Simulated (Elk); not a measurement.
Input and output for TiAs: DFT, PBE, all-electron APW+lo, Dirac cores, scalar-relativistic bands (Elk 11.2.3 with local patches). This run: atom 1 (Sc) replaced by Ti.

The cell is entry 1527138 of the Crystallography Open Database, unrelaxed.

Command: `OMP_NUM_THREADS=1 elk` It took 11 s on 1 thread of Arm Neoverse V2, with other jobs on the host, peak memory 0.05 GiB.

```
tasks
  0
  10

xctype
  20

rgkmax
  7.0

gmaxvr
  12.0

lmaxapw
  8

lmaxo
  6

lmaxi
  3

nrmtscf
  1.5

nempty
  10

epspot
  1e-06

epsengy
  1e-05

maxscl
  120

lradstp
  4

swidth
  0.003

sppath
  './'

avec
  0.00000000000 5.16273177248 5.16273177248
  5.16273177248 0.00000000000 5.16273177248
  5.16273177248 5.16273177248 0.00000000000

atoms
  2
  'Ti.in'
  1
  0.000000000000 0.000000000000 0.000000000000   0.000 0.000 0.000
  'As.in'
  1
  0.500000000000 0.500000000000 0.500000000000   0.000 0.000 0.000

ngridk
  8 8 8

wplot
  150 100 1
  -0.45 0.75
```

Muffin-tin radii in the species files: Ti 2.45, As 2.45 bohr.

INFO.OUT (atomic units):

```
┌─────────────────────────┐
│ Elk code version 11.2.3 │
└─────────────────────────┘
All units are atomic (Hartree, Bohr, etc.)
┌─────────────────────────────────────────────────┐
│ Ground-state run starting from atomic densities │
└─────────────────────────────────────────────────┘
Lattice vectors :
   0.000000000       5.162731772       5.162731772
   5.162731772       0.000000000       5.162731772
   5.162731772       5.162731772       0.000000000
Reciprocal lattice vectors :
 -0.6085136304      0.6085136304      0.6085136304
  0.6085136304     -0.6085136304      0.6085136304
  0.6085136304      0.6085136304     -0.6085136304
Unit cell volume      :    275.2128336
Brillouin zone volume :   0.9013032213
Muffin-tin inner radius fraction :   0.1000000000E-01
Nuclei treated as point charges
Species : 1 (Ti)
 parameters loaded from : Ti.in
 name : titanium
 nuclear charge    :   -22.00000000
 electronic charge :    22.00000000
 atomic mass :    87256.20317
 muffin-tin radius :    2.450000000
 number of radial points in muffin-tin :    749
 inner part over the whole radius :   0.9936944676E-02
 number on inner part of muffin-tin    :    533
 approximate nuclear radius :   0.6805665174E-04
 number of mesh points to nuclear radius :    258
 atomic positions (lattice), magnetic fields (Cartesian) :
  1 :   0.00000000  0.00000000  0.00000000    0.00000000  0.00000000  0.00000000
Species : 2 (As)
 parameters loaded from : As.in
 name : arsenic
 nuclear charge    :   -33.00000000
 electronic charge :    33.00000000
 atomic mass :    136573.7220
 muffin-tin radius :    2.450000000
 number of radial points in muffin-tin :    749
 inner part over the whole radius :   0.9371906467E-02
 number on inner part of muffin-tin    :    533
 approximate nuclear radius :   0.7712558785E-04
 number of mesh points to nuclear radius :    270
 atomic positions (lattice), magnetic fields (Cartesian) :
  1 :   0.50000000  0.50000000  0.50000000    0.00000000  0.00000000  0.00000000
Total number of atoms per unit cell :    2
Total muffin-tin volume :    123.2017447
 ratio of muffin-tin to unit cell volume :   0.4476598824
Spin treatment :
 spin-unpolarised
Number of Bravais lattice symmetries :   48
Number of crystal symmetries         :   48
Crystal has inversion symmetry
Real symmetric eigensolver will be used
k-point grid :      8     8     8
k-point offset :    0.000000000       0.000000000       0.000000000
k-point set is reduced with full crystal symmetry group
Total number of k-points :       29
Muffin-tin radius times maximum |G+k| :    7.000000000
 using average radius
Maximum |G+k| for APW functions       :    2.857142857
Maximum (1/2)|G+k|²                   :    4.081632653
Maximum |G| for potential and density :    12.00000000
Constant for pseudocharge density :    7
 order of it for each species :   14  14
 order of it for pair densities of each species (exact exchange by exxq0 0: 14) :   10  10
Radial integration step length :    4
G-vector grid sizes :     28    28    28
Number of G-vectors :     7991
Maximum angular momentum used for
 APW functions            :    8
 outer part of muffin-tin :    6
 inner part of muffin-tin :    3
Total nuclear charge    :   -55.00000000
Total core charge       :    28.00000000
Total valence charge    :    27.00000000
Total excess charge     :    0.000000000
Total electronic charge :    55.00000000
Effective Wigner radius, rₛ :    1.061058009
Number of empty states         :     20
Total number of valence states :     34
Total number of core states    :     28
Third-order local-orbitals added for an l without core states : T
Total number of local-orbitals :     38
Exchange-correlation functional :     20     0     0
 Perdew-Burke-Ernzerhof, Phys. Rev. Lett. 77, 3865 (1996)
 gradient requirement :    1
 generalised gradient approximation (GGA)
Smearing type :    3
 Fermi-Dirac
Smearing width :   0.3000000000E-02
Effective electronic temperature (K) :    947.3250744
Mixing type :    3
 Broyden mixing, J. Phys. A: Math. Gen. 17, L317 (1984)
Kohn-Sham potential initialised from atomic data
┌──────────────────────────────┐
│ Self-consistent loop started │
└──────────────────────────────┘
┌─────────────────┐
│ Loop number : 1 │
└─────────────────┘
Energies :
 Fermi                       :     0.16890184644949
 sum of occupied eigenvalues :     -1808.8017882314
 electron kinetic            :      3171.8832965127
 core electron kinetic       :      2923.7308234607
 Coulomb                     :     -6161.3641680567
 Coulomb potential           :     -4814.8231814281
 nuclear-nuclear             :     -425.85401436752
 electron-nuclear            :     -6666.5863637871
 Hartree                     :      931.07621009796
 Madelung                    :     -3753.9525773426
 xc potential                :     -165.86190331602
 exchange                    :     -123.26722529051
 correlation                 :     -2.5737242954924
 electron entropic           :    -0.13433135138536E-02
 total energy                :     -3115.3231644435
Density of states at Fermi energy :    44.35538529
 (states/Hartree/unit cell)
Estimated indirect band gap :   0.2779396390E-02
 from k-point 1 to k-point 8
Estimated direct band gap   :   0.1251749757E-01
 at k-point 12
Charges :
 core                        :    28.00000000
 valence                     :    27.00000000
 interstitial                :    3.207153210
 muffin-tins (core leakage)
  species : 1 (Ti)
   atom 1                    :    19.88505925     ( -0.7615374198E-06)
  species : 2 (As)
   atom 1                    :    31.90778754     (  0.1062377702E-03)
 total in muffin-tins        :    51.79284679
 total calculated charge     :    54.99999878
 total charge                :    55.00000000
 error                       :   0.1215155855E-05
┌─────────────────┐
│ Loop number : 2 │
└─────────────────┘
Energies :
 Fermi                       :     0.16890725832976
 sum of occupied eigenvalues :     -1808.7774742727
 electron kinetic            :      3171.8891662358
 core electron kinetic       :      2923.7039871237
 Coulomb                     :     -6161.4061405216
 Coulomb potential           :     -4814.8166579742
 nuclear-nuclear             :     -425.85401436752
 electron-nuclear            :     -6666.6795310572
 Hartree                     :      931.12740490312
 Madelung                    :     -3753.9978115345
 xc potential                :     -165.84998253424
 exchange                    :     -123.27254923704
 correlation                 :     -2.5737593696462
 electron entropic           :    -0.13532558993903E-02
 total energy                :     -3115.3646361484
Density of states at Fermi energy :    44.60372558
 (states/Hartree/unit cell)
Estimated indirect band gap :   0.2926975380E-02
 from k-point 1 to k-point 6
Estimated direct band gap   :   0.1242494301E-01
 at k-point 12
Charges :
 core                        :    28.00000000
 valence                     :    27.00000000
 interstitial                :    3.203245489
 muffin-tins (core leakage)
  species : 1 (Ti)
   atom 1                    :    19.89777248     ( -0.7615382103E-06)
  species : 2 (As)
   atom 1                    :    31.89898203     (  0.1062520234E-03)
 total in muffin-tins        :    51.79675451
 total calculated charge     :    54.99999877
 total charge                :    55.00000000
 error                       :   0.1226013545E-05
RMS change in Kohn-Sham potential (target) :   0.2457180862     (  0.1000000000E-05)
Absolute change in total energy (target)   :   0.4147170489E-01 (  0.1000000000E-04)
[... loops left out ...]
┌──────────────────┐
│ Loop number : 16 │
└──────────────────┘
Energies :
 Fermi                       :     0.24729701463086
 sum of occupied eigenvalues :     -1804.0520053573
 electron kinetic            :      3173.5779058068
 core electron kinetic       :      2923.4199982890
 Coulomb                     :     -6162.5172358787
 Coulomb potential           :     -4813.8925540452
 nuclear-nuclear             :     -425.85401436752
 electron-nuclear            :     -6669.8991532729
 Hartree                     :      933.23593176174
 Madelung                    :     -3755.5709588561
 xc potential                :     -163.73735711889
 exchange                    :     -123.44688776699
 correlation                 :     -2.5740864699546
 electron entropic           :    -0.17202010608826E-02
 total energy                :     -3114.9620245099
Density of states at Fermi energy :    56.56714981
 (states/Hartree/unit cell)
Estimated indirect band gap :   0.3629818388E-02
 from k-point 6 to k-point 8
Estimated direct band gap   :   0.1022016471E-01
 at k-point 12
Charges :
 core                        :    28.00000000
 valence                     :    27.00000000
 interstitial                :    3.053149980
 muffin-tins (core leakage)
  species : 1 (Ti)
   atom 1                    :    20.24406550     ( -0.7615448574E-06)
  species : 2 (As)
   atom 1                    :    31.70278452     (  0.1044632630E-03)
 total in muffin-tins        :    51.94685002
 total calculated charge     :    54.99996044
 total charge                :    55.00000000
 error                       :   0.3956240358E-04
RMS change in Kohn-Sham potential (target) :   0.4262917606E-07 (  0.1000000000E-05)
Absolute change in total energy (target)   :   0.2651418527E-05 (  0.1000000000E-04)
Convergence targets achieved
┌──────────────────┐
│ Loop number : 17 │
└──────────────────┘
Energies :
 Fermi                       :     0.24729700252119
 sum of occupied eigenvalues :     -1804.0520056281
 electron kinetic            :      3173.5779055428
 core electron kinetic       :      2923.4199981602
 Coulomb                     :     -6162.5172358112
 Coulomb potential           :     -4813.8925538183
 nuclear-nuclear             :     -425.85401436752
 electron-nuclear            :     -6669.8991534155
 Hartree                     :      933.23593197181
 Madelung                    :     -3755.5709589020
 xc potential                :     -163.73735735263
 exchange                    :     -123.44688778509
 correlation                 :     -2.5740864694681
 electron entropic           :    -0.17202011469660E-02
 total energy                :     -3114.9620247241
Density of states at Fermi energy :    56.56715259
 (states/Hartree/unit cell)
Estimated indirect band gap :   0.3629817817E-02
 from k-point 6 to k-point 8
Estimated direct band gap   :   0.1022016425E-01
 at k-point 12
Charges :
 core                        :    28.00000000
 valence                     :    27.00000000
 interstitial                :    3.053149929
 muffin-tins (core leakage)
  species : 1 (Ti)
   atom 1                    :    20.24406556     ( -0.7615449835E-06)
  species : 2 (As)
   atom 1                    :    31.70278451     (  0.1044632616E-03)
 total in muffin-tins        :    51.94685007
 total calculated charge     :    54.99996044
 total charge                :    55.00000000
 error                       :   0.3956254339E-04
┌──────────────────────────────┐
│ Self-consistent loop stopped │
└──────────────────────────────┘
Wrote STATE.OUT
```

EVALCORE.OUT:

```
Species :    1 (Ti), atom :    1
 n =  1, l =  0, k =  1 :   -178.4893769    
 n =  2, l =  0, k =  1 :   -19.31813376    
 n =  2, l =  1, k =  1 :   -16.05395627    
 n =  2, l =  1, k =  2 :   -15.84180830    
Species :    2 (As), atom :    1
 n =  1, l =  0, k =  1 :   -430.1116860    
 n =  2, l =  0, k =  1 :   -54.17655420    
 n =  2, l =  1, k =  1 :   -48.35498560    
 n =  2, l =  1, k =  2 :   -47.01132196    
 n =  3, l =  0, k =  1 :   -6.554121389    
 n =  3, l =  1, k =  1 :   -4.598574928    
 n =  3, l =  1, k =  2 :   -4.414028460
```

Elk's basis wasn't converged run by run.
